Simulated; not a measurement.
# NbN: response to strain

NbN is deformed so: equal xy, yz and zx engineering shear strains of +2 %. What stress and forces result, by LAPW, PAW and all-electron datasets made for the crystal?

Method: DFT PBEsol, scalar-relativistic.

## Step 1: The starting structure

It takes space group Fm-3m (No. 225, cubic). Conventional cell: a = 4.389 Å, b = 4.389 Å, c = 4.389 Å, α = 90.00°, β = 90.00°, γ = 90.00°. Around Nb (site symmetry m-3m) lie 6 N at 2.19 Å. N (site symmetry m-3m) has 6 Nb at 2.19 Å as nearest neighbours.

As a file:

```
CELL_PARAMETERS angstrom
0.00000 2.19450 2.19450
2.19450 0.00000 2.19450
2.19450 2.19450 0.00000
ATOMIC_POSITIONS crystal
Nb 0.50000 0.50000 0.50000
N 0.00000 0.00000 0.00000
```

Atoms are numbered in the order of the input: Nb1, N2.

## Step 2: The deformed structure

Space group Fm-3m before, R-3m after.

## Step 3: Full-potential LAPW

File input.yaml:

```yaml
crystal:
  lattice:
    - [0.04389, 2.216445, 2.216445]
    - [2.216445, 0.04389, 2.216445]
    - [2.216445, 2.216445, 0.04389]
  atoms:
    - { symbol: Nb, position: [0.5, 0.5, 0.5] }
    - { symbol: "N", position: [0.0, 0.0, 0.0] }
kpoints:
  mp_grid: { grid: [14, 14, 14] }
  band_path:
    path:
      - [0.0, 0.0, 0.0]
      - [0.5, 0.5, 0.5]
      - [0.2451701269, 0.5, 0.7548298731]
      - [-0.2451701269, 0.2451701269, 0.5]
      - [0.0, 0.0, 0.5]
      - [0.0, 0.0, 0.0]
      - [-0.3725850634, 0.0, 0.3725850634]
      - [0.0, 0.3725850634, 0.6274149366]
      - [0.0, 0.5, 0.5]
    npoints: 5
scf:
  occupations: { method: fermi_dirac, width: 0.08 }
hamiltonian:
  xc: pbesol
  pseudopotentials: { kind: all_electron, lapw: { basis_error: 0.001 } }
output:
  forces: true
  stress: true
  eigenvalues: true
```

Command:

```
> dft run input.yaml --threads 1 --pin off --max-ram 3072MiB --backend cpu --events-out ev --progress --plain --runs-dir out
```

Output (excerpt; [...] marks lines left out):

```text
LAPW: plane waves up to 9.089 Å⁻¹, error target 1.0e-3 eV per atom; small_component_spin mean_spin; N in spheres of 0.997 Å, 7 of its electrons in bands, Dirac shells []; Nb in spheres of 1.198 Å, 31 of its electrons in bands, Dirac shells []
[...]
Pseudopotentials: kind: all_electron
Pseudopotential: Nb, LAPW, valence charge 31, Koelling and Harmon's equation, gaussian nucleus
Pseudopotential: N, LAPW, valence charge 7, Koelling and Harmon's equation, gaussian nucleus
Functional definition: PBEsol
[...]
Crystal: 2 atoms, lattice volume = 21.130 Å³
Basis set: ecut = 314.7342930554697 eV, 271 PW (Γ), FFT grids on a1−a3, a2−a3, a3, exchange–correlation at level 2
Bands: 23, of which v1, the nominal top of the filled ones, is band 19 counted from 1 (18 counted from 0)
Symmetry: 12 space group operations
Space group: R-3m (ITA 166), of the structure as read, at distance tolerance 2.8e-5 Å
k-points: 288 of 2744
[...]
SCF iter   1: F=—  HF=-105379.101555 eV  |F-HF|=—  |Δ(HF+E_count)|=         —  Δρ=1.62e-1  dr2=6.84e0  ethr=1.80e-2  ⟨swp⟩=2.0  Hψ=79484  notcnv=0
[...]
the basis was enlarged: its passes take 164.4 KiB over the memory plan, 1 of 1 planned eigensolver slots
[...]
SCF iter   9: F=-105375.845550 eV  HF=-105375.845550 eV  |F-HF|=5.77e-8  |Δ(HF+E_count)|=   7.99e-7  Δρ=1.79e-5  dr2=6.19e-8  ethr=6.54e-9  ⟨swp⟩=2.0  Hψ=21743  notcnv=0
[...]
the search or the solves at the SCF's close seem to have found levels that the self-consistency loop had missed (the run counts 1). By its estimate they hold under 1e-12 electrons; where the run keeps them, the occupations were computed again with them
NSCF: frozen V_eff on 41 k-points
SCF converged after 9 iterations
Free energy (F): -105375.845550 eV
[...]
E sigma→0 (E₀):  -105375.834944 eV
Entropy (-TS):   -0.021213 eV (-10.607 meV/atom)
Fermi energy:    22.407707 eV
[...]
--- Forces (eV/Å), atoms counted from 1 ---
  atom   1  Nb     0.00000000     0.00000000    -0.00000000
  atom   2  N      0.00000000    -0.00000000    -0.00000000
[...]
--- Stress (GPa, compression-positive) ---
       -1.826670      -1.449906      -1.449906
       -1.449906      -1.826670      -1.449906
       -1.449906      -1.449906      -1.826670
  P = ⅓ Tr σ = -1.8267 GPa (-18.267 kbar)
--- Band table (eV; the first three rows and the last of 288) ---
[...]
```

It took 45 s on 1 thread of Intel Xeon Platinum 8488C (Sapphire Rapids), shared host; peak memory 0.78 GiB.

This run gives: pressure -1.83 GPa; no gap.

## Step 4: PAW on the default files

File input.yaml:

```yaml
crystal:
  lattice:
    - [0.04389, 2.216445, 2.216445]
    - [2.216445, 0.04389, 2.216445]
    - [2.216445, 2.216445, 0.04389]
  atoms:
    - { symbol: Nb, position: [0.5, 0.5, 0.5] }
    - { symbol: "N", position: [0.0, 0.0, 0.0] }
kpoints:
  mp_grid: { grid: [14, 14, 14] }
scf:
  occupations: { method: fermi_dirac, width: 0.08 }
hamiltonian:
  xc: pbesol
  pseudopotentials: { kind: paw }
output:
  forces: true
  stress: true
  eigenvalues: true
  efg: { contact_densities: true }
```

Command:

```
> dft run input.yaml --threads 1 --pin off --max-ram 3072MiB --backend cpu --events-out ev --progress --plain --runs-dir out
```

Output (excerpt; [...] marks lines left out):

```text
Nb: output.efg is read without spin–orbit coupling, which moves field gradients at and beside such atoms by some per cent and up to a factor of two; PAW files take it under magnetization.noncollinear and magnetization.spin_orbit
[...]
Pseudopotentials: kind: paw
Pseudopotential: Nb, paw, valence charge 13, recommended cutoff 420 eV (normal)
Pseudopotential: N, paw, valence charge 5, recommended cutoff 420 eV (normal)
[... 1 set-up line as earlier in the session ...]
[...]
Crystal: 2 atoms, lattice volume = 21.130 Å³
Basis set: ecut = 420 eV, 411 PW (Γ), exchange–correlation on 48×48×48 points (8 copies of the dense FFT grid, shifted against one another)
Bands: 13, of which v1, the nominal top of the filled ones, is band 9 counted from 1 (8 counted from 0)
[... 2 set-up lines as earlier in the session ...]
k-points: 288 of 2744
[...]
  atom   1  Nb    -0.00000000     0.00000000    -0.00000000
  atom   2  N      0.00000000    -0.00000000     0.00000000
[...]
--- Stress (GPa, compression-positive) ---
       -1.767120      -1.440331      -1.440331
       -1.440331      -1.767120      -1.440331
       -1.440331      -1.440331      -1.767120
  P = ⅓ Tr σ = -1.7671 GPa (-17.671 kbar)
--- PAW observables at the nuclei: V_zz in 10²¹ V/m², potentials from the cell's mean, atoms counted from 1 ---
  atom   1  Nb V_zz =    +0.018088   η = 0.0000   by run symmetry: allowed
            electrostatic potential = -6145.584556 V   contact ρ = 540026.261263 e/Å³
  atom   2  N  V_zz =    +0.129579   η = 0.0000   by run symmetry: allowed
            electrostatic potential = -525.851598 V   contact ρ = 1404.351806 e/Å³
--- Band table (eV; the first three rows and the last of 288) ---
  k-point 0: bands = ["-35.7241", "-11.4573", "-11.3884", "-11.3884", "2.9529", "17.0966", "17.2669", "17.2669", "18.2200", "18.6351", "18.6351", "20.3887", "20.3887", "23.7937", "29.8342", "43.0132", "43.3752"]
[...]
```

It took 5.6 s on 1 thread of Intel Xeon Platinum 8488C (Sapphire Rapids), shared host; peak memory 0.45 GiB.

This run gives: pressure -1.77 GPa; no gap; Vzz Nb1 0.02 (η = 0.00), N2 0.13 (η = 0.00) (10²¹ V/m²).

## Step 5: Datasets made for this crystal

Changes to input.yaml since step 4:

```diff
@@ -14,3 +14,3 @@
   xc: pbesol
-  pseudopotentials: { kind: paw }
+  pseudopotentials: { kind: all_electron, datasets: crystal }
 output:
```

Command:

```
> dft run input.yaml --threads 1 --pin off --max-ram 3072MiB --backend cpu --events-out ev --progress --plain --runs-dir out
```

Output (excerpt; [...] marks lines left out):

```text
[...]
band count auto-derived: 15 (N_el = 18.0; filled up to band 9; 13 by the electrons, moments and atoms)
Nb: output.efg is read without spin–orbit coupling, which moves field gradients at and beside such atoms by some per cent and up to a factor of two; PAW files take it under magnetization.noncollinear and magnetization.spin_orbit
[...]
[... 1 set-up line as earlier in the session ...]
Pseudopotential: Nb, paw, valence charge 13, recommended cutoff 360 eV (normal), Koelling and Harmon's equation, gaussian nucleus
Pseudopotential: N, paw, valence charge 5, recommended cutoff 360 eV (normal), Koelling and Harmon's equation, gaussian nucleus
[... 1 set-up line as earlier in the session ...]
[...]
Crystal: 2 atoms, lattice volume = 21.130 Å³
Basis set: ecut = 360 eV, 331 PW (Γ), exchange–correlation on 40×40×40 points (8 copies of the dense FFT grid, shifted against one another)
[...]
--- Forces (eV/Å), atoms counted from 1 ---
  atom   1  Nb     0.00000000     0.00000000     0.00000000
  atom   2  N      0.00000000     0.00000000     0.00000000
[...]
--- Stress (GPa, compression-positive) ---
       -1.824000      -1.450193      -1.450193
       -1.450193      -1.824000      -1.450193
       -1.450193      -1.450193      -1.824000
  P = ⅓ Tr σ = -1.8240 GPa (-18.240 kbar)
--- PAW observables at the nuclei: V_zz in 10²¹ V/m², potentials from the cell's mean, atoms counted from 1 ---
  atom   1  Nb V_zz =    +0.018910   η = 0.0000   by run symmetry: allowed
            electrostatic potential = -6143.760702 V   contact ρ = 540081.196856 e/Å³
  atom   2  N  V_zz =    +0.126566   η = 0.0000   by run symmetry: allowed
            electrostatic potential = -525.074863 V   contact ρ = 1404.608950 e/Å³
--- Band table (eV; the first three rows and the last of 288) ---
  k-point 0: bands = ["-33.8374", "-9.5667", "-9.4978", "-9.4978", "4.8421", "18.9822", "19.1534", "19.1534", "20.1051", "20.5205", "20.5205", "22.2711", "22.2711", "25.6917"]
[...]
```

Wall time 17 s (1 thread of Intel Xeon Platinum 8488C (Sapphire Rapids), shared host); peak memory 0.67 GiB.

In short: pressure -1.82 GPa; Vzz Nb1 0.02 (η = 0.00), N2 0.13 (η = 0.00) (10²¹ V/m²).

## Step 6: Side by side

Stress (GPa, compression positive):

| method | xx | yy | zz | yz | xz | xy |
| --- | --- | --- | --- | --- | --- | --- |
| LAPW | -1.83 | -1.83 | -1.83 | -1.45 | -1.45 | -1.45 |
| PAW | -1.77 | -1.77 | -1.77 | -1.44 | -1.44 | -1.44 |
| crystal datasets | -1.82 | -1.82 | -1.82 | -1.45 | -1.45 | -1.45 |

| method | pressure (GPa) | Vzz Nb1 (10²¹ V/m²) | Vzz N2 (10²¹ V/m²) | SCF cycles, all passes |
| --- | --- | --- | --- | --- |
| LAPW | -1.83 | – | – | 9 |
| PAW | -1.77 | 0.02 | 0.13 | 6 |
| crystal datasets | -1.82 | 0.02 | 0.13 | 8 |

## Step 7: What came out

```
                                 quantity                                              value
                                 pressure  LAPW -1.83, PAW -1.77, crystal datasets -1.82 GPa
largest shear or deviatoric stress (LAPW)                                           1.45 GPa
```

**Reading.** The largest part of the stress beyond the pressure is 1.45 GPa in size; the atoms are carried along and not relaxed. No run of the undeformed cell stands beside it, so the pressure holds what the given cell had before the change. PAW: stress within 0.06 GPa of LAPW. Crystal datasets: stress within 0.01 GPa of LAPW.
